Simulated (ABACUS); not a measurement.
# SnPt (P6_3/mmc) in ABACUS: a series of runs, part 2 of 2

ABACUS 3.10.1. Earlier steps stand in the parts before.

## 3. Single point, PBE

File INPUT:

```
INPUT_PARAMETERS
suffix              SnPt
calculation         scf
basis_type          pw
pseudo_dir          ./
symmetry            1
dft_functional      pbe
ecutwfc             84
pseudo_rcut         7
nspin               1
nbands              39
ks_solver           dav
smearing_method     fd
smearing_sigma      0.00367493
scf_thr             1e-08
scf_nmax            100
mixing_type         broyden
mixing_beta         0.7
cal_force           1
cal_stress          1
out_chg             1
out_pot             2
out_elf             1
```

File STRU:

```
ATOMIC_SPECIES
Pt 195.0840 Pt_ONCV_PBE-1.2.upf
Sn 118.7100 Sn_ONCV_PBE-1.2.upf

LATTICE_CONSTANT
1.8897261246

LATTICE_VECTORS
4.1014000000 0.0000000000 0.0000000000
-2.0507000000 3.5519165911 0.0000000000
0.0000000000 0.0000000000 5.4405000000

ATOMIC_POSITIONS
Direct

Pt
0.0
2
0.0000000000 0.0000000000 0.5000000000 1 1 1
0.0000000000 0.0000000000 0.0000000000 1 1 1

Sn
0.0
2
0.6666666667 0.3333333333 0.7500000000 1 1 1
0.3333333333 0.6666666667 0.2500000000 1 1 1
```

File KPT:

```
K_POINTS
0
Gamma
6 6 4 0 0 0
```

Potentials or basis: SG15 ONCV 1.2 PBE, plane waves.

Started as:

```sh
> OMP_NUM_THREADS=1 mpirun -np 4 abacus > log
```

running log:

```text
ABACUS v3.10.1

               Atomic-orbital Based Ab-initio Computation at UStc

 ------------------------------------------------------------------------------------

 READING GENERAL INFORMATION
                           global_out_dir = OUT.SnPt/
                           global_in_card = INPUT
                               pseudo_dir = ./
                              orbital_dir =
                                    DSIZE = 4
                                    GSIZE = 1
[... 5 lines left out ...]

 READING ATOM TYPE 1
                               atom label = Pt
                      L=0, number of zeta = 1
                      L=1, number of zeta = 1
                      L=2, number of zeta = 1
             number of atom for this type = 2

 READING ATOM TYPE 2
                               atom label = Sn
                      L=0, number of zeta = 1
                      L=1, number of zeta = 1
                      L=2, number of zeta = 1
             number of atom for this type = 2

                        TOTAL ATOM NUMBER = 4
DIRECT COORDINATES
    atom                   x                   y                   z     mag                  vx                  vy                  vz
taud_Pt1            0.0000000000        0.0000000000        0.5000000000  0.0000        0.0000000000        0.0000000000        0.0000000000
taud_Pt2            0.0000000000        0.0000000000        0.0000000000  0.0000        0.0000000000        0.0000000000        0.0000000000
taud_Sn1            0.6666666667        0.3333333333        0.7500000000  0.0000        0.0000000000        0.0000000000        0.0000000000
taud_Sn2            0.3333333333        0.6666666667        0.2500000000  0.0000        0.0000000000        0.0000000000        0.0000000000

                          Volume (Bohr^3) = 534.848
                             Volume (A^3) = 79.2562

 Lattice vectors: (Cartesian coordinate: in unit of a_0)
              +4.1014                  +0                  +0
              -2.0507            +3.55192                  +0
                   +0                  +0             +5.4405
 Reciprocal vectors: (Cartesian coordinate: in unit of 2 pi/a_0)
            +0.243819           +0.140769                  -0
                   -0           +0.281538                  -0
                   +0                  -0           +0.183807
 The esolver type has been set to : ksdft_pw

                PAO radial cut off (Bohr) = 7

 Read in pseudopotential file is Pt_ONCV_PBE-1.2.upf
                     pseudopotential type = NC
          exchange-correlation functional = PBE
                 nonlocal core correction = 0
                        valence electrons = 18
                                     lmax = 3
                           number of zeta = 0
                     number of projectors = 8
                           L of projector = 0
                           L of projector = 0
                           L of projector = 1
                           L of projector = 1
                           L of projector = 2
                           L of projector = 2
                           L of projector = 3
                           L of projector = 3
                PAO radial cut off (Bohr) = 7

 Read in pseudopotential file is Sn_ONCV_PBE-1.2.upf
                     pseudopotential type = NC
          exchange-correlation functional = PBE
                 nonlocal core correction = 0
                        valence electrons = 14
                                     lmax = 2
                           number of zeta = 0
                     number of projectors = 6
                           L of projector = 0
                           L of projector = 0
                           L of projector = 1
                           L of projector = 1
                           L of projector = 2
                           L of projector = 2
     initial pseudo atomic orbital number = 0

 SETUP THE ELECTRONS NUMBER
            electron number of element Pt = 18
      total electron number of element Pt = 36
            electron number of element Sn = 14
      total electron number of element Sn = 28
            AUTOSET number of electrons:  = 64
[... 111 lines left out ...]
       5 -0.16666667  0.33333333  0.00000000  0.0417       7
       6  0.50000000  0.33333333  0.00000000  0.0833       8
[... 13 lines left out ...]
      20  0.50000000  0.33333333  0.50000000  0.0833      80
      21  0.33333333  0.33333333  0.50000000  0.0139      86

                               nkstot now = 21
[... K-POINTS DIRECT COORDINATES: 21 rows ...]

           k-point number in this process = 21
       minimum distributed K point number = 21
[... stars of the k points ...]

[... K-POINTS CARTESIAN COORDINATES: 21 rows ...]

[... K-POINTS DIRECT COORDINATES: 21 rows ...]

 SETUP PLANE WAVES FOR WAVE FUNCTIONS
     energy cutoff for wavefunc (unit:Ry) = 84
              fft grid for wave functions = [ 45, 45, 60 ]
                    number of plane waves = 9165
                         number of sticks = 421

 PARALLEL PW FOR WAVE FUNCTIONS
     PROC   COLUMNS(POT)             PW
        1            105           2291
        2            106           2294
        3            105           2289
        4            105           2291
 --------------- sum -------------------
        4            421           9165

 SETUP NONLOCAL PSEUDOPOTENTIALS IN PLANE WAVE BASIS
 Pt non-local projectors:
 projector 1 L=0
 projector 2 L=0
 projector 3 L=1
 projector 4 L=1
 projector 5 L=2
 projector 6 L=2
 projector 7 L=3
 projector 8 L=3
 Sn non-local projectors:
 projector 1 L=0
 projector 2 L=0
 projector 3 L=1
 projector 4 L=1
 projector 5 L=2
 projector 6 L=2
      TOTAL NUMBER OF NONLOCAL PROJECTORS = 100

 Init Non-Local PseudoPotential table :
 Init Non-Local-Pseudopotential done.

                                     npwx = 1748

 -------------------------------------------
 SELF-CONSISTENT
 -------------------------------------------
                                 init_chg = atomic

 PW ALGORITHM --------------- ION=   1  ELEC=   1--------------------------------
 Notice: Threshold on eigenvalues was too large.
 hsover_error=0.64 > DRHO=0.20979
 Origin diag ethr = 0.01
 New diag ethr = 0.000327797

 Density error is 0.212840743609
                          Error Threshold = 0.000327797021428
----------------------------------------------------------
     Energy           Rydberg                 eV
----------------------------------------------------------
 E_KohnSham     -726.6155918976      -9886.1123054496
 E_Harris       -723.2358774035      -9840.1289307165
 E_Fermi        1.2949564524         17.6187864139
----------------------------------------------------------
[... 63 lines left out ...]
 Density error is 6.80279171416e-09
                          Error Threshold = 2.95340732836e-10
----------------------------------------------------------
     Energy           Rydberg                 eV
----------------------------------------------------------
 E_KohnSham     -726.6958030448      -9887.2036340956
 E_KS(sigma->0) -726.6951772684      -9887.1951199708
 E_Harris       -726.6946420589      -9887.1878380710
 E_band         -32.5892930176       -443.4000788316
 E_one_elec     -238.4699291006      -3244.5498374246
 E_Hartree      152.6389908600       2076.7600126663
 E_xc           -76.2331460585       -1037.2051628616
 E_Ewald        -564.6304671929      -7682.1916182259
 E_entropy(-TS) -0.0012515528        -0.0170282498
 E_descf        0.0000000000         0.0000000000
 E_exx          0.0000000000         0.0000000000
 E_Fermi        1.3104373560         17.8294149136
----------------------------------------------------------

 charge density convergence is achieved
 final etot is -9887.2036341 eV
 EFERMI = 17.829414914 eV
The vacuum level is 11.013987982 eV

 STATE ENERGY(eV) AND OCCUPATIONS    NSPIN == 1
 1/21 kpoint (Cartesian) = 0.0000 0.0000 0.0000 (1735 pws)
       1       -81.0294      0.0138889
       2       -81.0145      0.0138889
       3       -35.4162      0.0138889
       4       -35.1437      0.0138889
       5       -35.1437      0.0138889
       6       -35.1135      0.0138889
[... 236 lines left out ...]
      38        24.0450    1.71316e-55
      39        26.4003    5.96551e-76

[... levels at 15 further k points ...]

------------------------------------------------------------------------------------------
 TOTAL-FORCE (eV/Angstrom)
------------------------------------------------------------------------------------------
                       Pt1         0.0000000000         0.0000000000         0.0000000000
                       Pt2         0.0000000000         0.0000000000         0.0000000000
                       Sn1         0.0000000000         0.0000000000         0.0000000000
                       Sn2         0.0000000000         0.0000000000         0.0000000000
------------------------------------------------------------------------------------------

----------------------------------------------------------------
 TOTAL-STRESS (KBAR)
----------------------------------------------------------------
        79.3397487666        -0.0000000000        -0.0000000000
         0.0000000000        79.3397487657        -0.0000000000
        -0.0000000000        -0.0000000000        79.5162133108
----------------------------------------------------------------
 TOTAL-PRESSURE: 79.398570 KBAR

 --------------------------------------------
 !FINAL_ETOT_IS -9887.2036340956474305 eV
 --------------------------------------------
```

What came out:

| Property | Result |
| --- | --- |
| Free energy | -9887.2036 eV |
| Pressure | 7.9 GPa |
| Band gap on the k mesh | none (metal or under the smearing width) |

## 4. Single point, PBE

INPUT, as its differences from that of step 3:

```diff
@@ -20,4 +20,2 @@
 cal_stress          1
-out_chg             1
-out_pot             2
-out_elf             1
+kpar                4
```

STRU, as its differences from that of step 3:

```diff
@@ -1,4 +1,4 @@
 ATOMIC_SPECIES
-Pt 195.0840 Pt_ONCV_PBE-1.2.upf
-Sn 118.7100 Sn_ONCV_PBE-1.2.upf
+Pt 195.0840 78_Pt_18_2.2_2.4_pbe_n_v1.0.upf
+Sn 118.7100 50_Sn_14_2.5_3.0_pbe_n_v1.0.upf
```

KPT is that of step 3.

Potentials or basis: SPMS ONCV 1.0 PBE, plane waves.

Started as:

```sh
> OMP_NUM_THREADS=1 mpirun -np 4 abacus > log
```

running log:

```text
ABACUS v3.10.1

               Atomic-orbital Based Ab-initio Computation at UStc

 ------------------------------------------------------------------------------------

 READING GENERAL INFORMATION
                           global_out_dir = OUT.SnPt/
                           global_in_card = INPUT
                               pseudo_dir = ./
                              orbital_dir =
                                    DSIZE = 4
                                    GSIZE = 1
[... 5 lines left out ...]

 READING ATOM TYPE 1
                               atom label = Pt
                      L=0, number of zeta = 1
                      L=1, number of zeta = 1
                      L=2, number of zeta = 1
             number of atom for this type = 2
[... 366 lines left out ...]
       1       -81.0847      0.0138889
       2       -81.0698      0.0138889
       3       -35.5574      0.0138889
       4       -35.2834      0.0138889
       5       -35.2834      0.0138889
       6       -35.2531      0.0138889
[... 236 lines left out ...]
      38        23.8689    1.43902e-55
      39        26.2167    5.82459e-76

------------------------------------------------------------------------------------------
 TOTAL-FORCE (eV/Angstrom)
------------------------------------------------------------------------------------------
                       Pt1         0.0000000000         0.0000000000         0.0000000000
                       Pt2         0.0000000000         0.0000000000         0.0000000000
                       Sn1         0.0000000000         0.0000000000         0.0000000000
                       Sn2         0.0000000000         0.0000000000         0.0000000000
------------------------------------------------------------------------------------------

----------------------------------------------------------------
 TOTAL-STRESS (KBAR)
----------------------------------------------------------------
        79.9206794438        -0.0000000000        -0.0000000000
         0.0000000000        79.9206794429        -0.0000000000
        -0.0000000000        -0.0000000000        77.8427575864
----------------------------------------------------------------
 TOTAL-PRESSURE: 79.228039 KBAR

 --------------------------------------------
 !FINAL_ETOT_IS -10880.1674767035983677 eV
 --------------------------------------------
```

stdout:

```text
ABACUS v3.10.1

               Atomic-orbital Based Ab-initio Computation at UStc

%%%%%%%%%%%%%%%%%%%%%%%%%%%%%%%%%%%%%%%%%%%%%%%%%%%%%%%%%%%%%%%%%%%%%%%%%%%%%%%%%%%%%%%%%%%%%%%%%%%%%%%%%
 Warning: the number of valence electrons in pseudopotential > 10 for Pt: [Xe] 4f14 5d9 6s1
[... 34 lines left out ...]
 TOTAL-STRESS (KBAR)
----------------------------------------------------------------
        79.9206794438        -0.0000000000        -0.0000000000
         0.0000000000        79.9206794429        -0.0000000000
        -0.0000000000        -0.0000000000        77.8427575864
----------------------------------------------------------------
 TOTAL-PRESSURE: 79.228039 KBAR
```

Hardware: 4 MPI ranks of Intel Xeon Platinum 8259CL at 2.50GHz (Skylake/Cascade Lake), shared host.

What came out:

```yaml
Free_energy: -10880.1675 eV
Pressure: 7.9 GPa
Band_gap_on_the_k_mesh: none (metal or under the smearing width)
```

Stress tensor (GPa, compression positive):
```
7.99 0.00 0.00
0.00 7.99 0.00
0.00 0.00 7.78
```

Spin-orbit coupling is left out, which matters for the levels of Pt.

## 5. The runs side by side

```csv
potentials or basis,cutoff (eV),gap on the mesh (eV),pressure (GPa)
"PseudoDojo NC SR 0.5 PBE stringent, plane waves",1401,none,7.7
"SG15 ONCV 1.2 PBE, plane waves",1143,none,7.9
"SPMS ONCV 1.0 PBE, plane waves",1143,none,7.9
```

Alike in all rows: task single point; level PBE; no spin polarisation; cell as given; k mesh 6 × 6 × 4; smearing fermi-dirac 0.05 eV.

Absolute energies hang on the potentials; compare differences alone.
